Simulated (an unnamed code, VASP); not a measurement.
Given: the input of a run of VASP 6.6.1 on TiH2.

The input INCAR:

```
ALGO = Normal ; EDIFF = 1E-7
ENCUT = 520 ; GGA = PE
ISIF = 2 ; ISMEAR = -1
LASPH = T ; LCHARG = F
LREAL = F ; LWAVE = F
NBANDS = 14 ; NELM = 80
PREC = Accurate ; SIGMA = 0.05
```

Contents of KPOINTS:

```
k-points
0
Gamma
  12 12 12
```

The input POSCAR:

```
TiH2
1.0
   -1.5749230307      1.5749230307      2.1046653842
    1.5749230307     -1.5749230307      2.1046653842
    1.5749230307      1.5749230307     -2.1046653842
Ti H
1 2
Direct
    0.0000000000      0.0000000000      0.0000000000
    0.2500000000      0.7500000000      0.5000000000
    0.7500000000      0.2500000000      0.5000000000
```

Potentials or basis: VASP PAW PBE potentials, release 64 (Ti_sv, H).

Run with:

```bash
$ cat potpaw_PBE.64/Ti_sv/POTCAR potpaw_PBE.64/H/POTCAR > POTCAR
$ mpirun -np 1 vasp_std > vasp.out
```

Q: Translate it to the unnamed code. Potentials there: unnamed-code PAW.

A: As run (the cutoff follows the program's own potentials):

input.yaml

```yaml
crystal:
  lattice:
    - [-1.5749230307, 1.5749230307, 2.1046653842]
    - [1.5749230307, -1.5749230307, 2.1046653842]
    - [1.5749230307, 1.5749230307, -2.1046653842]
  atoms:
    - { symbol: Ti, position: [0.0, 0.0, 0.0] }
    - { symbol: H, position: [0.25, 0.75, 0.5] }
    - { symbol: H, position: [0.75, 0.25, 0.5] }
hamiltonian:
  xc: pbe
  pseudopotentials: { kind: paw }
kpoints:
  mp_grid: { grid: [12, 12, 12] }
scf:
  occupations: { method: fermi_dirac, width: 0.05 }
output:
  forces: true
  stress: true
  eigenvalues: true
```

Potentials or basis: unnamed-code PAW.

Command:

```console
$ dft run input.yaml --threads 1 --pin off --max-ram 3584MiB --backend cpu --events-out ev --progress --plain --runs-dir out
```

Both were run:

|  | VASP | unnamed code | unnamed code less VASP |
| --- | --- | --- | --- |
| gap on the k mesh at the Fermi level (eV) | none | none | - |
| pressure (GPa) | 5.0 | 5.0 | +0.01 |
| largest component of the traceless stress (GPa) | 0.51 | 0.50 | -0.010 |

A gap of «none» marks a metal or a gap that the smearing closes. The functional is the same, so the differences come from potentials, cutoffs and numerics.

Run times:

|  | VASP | unnamed code |
| --- | --- | --- |
| wall time | not given | 2.3 s |
| run on | 1 core | 1 thread |
| processor | Intel Xeon Platinum 8488C (Sapphire Rapids) | Intel Xeon at 2.3 GHz |
| launch command | `mpirun -np 1 vasp_std > vasp.out` | `dft run input.yaml --threads 1 --pin off --max-ram 3584MiB --backend cpu --events-out ev --progress --plain --runs-dir out` |

Each time is that of a single run on a shared host, so it is rough. A run may also have computed things that aren't shown. The unnamed code was a development build.
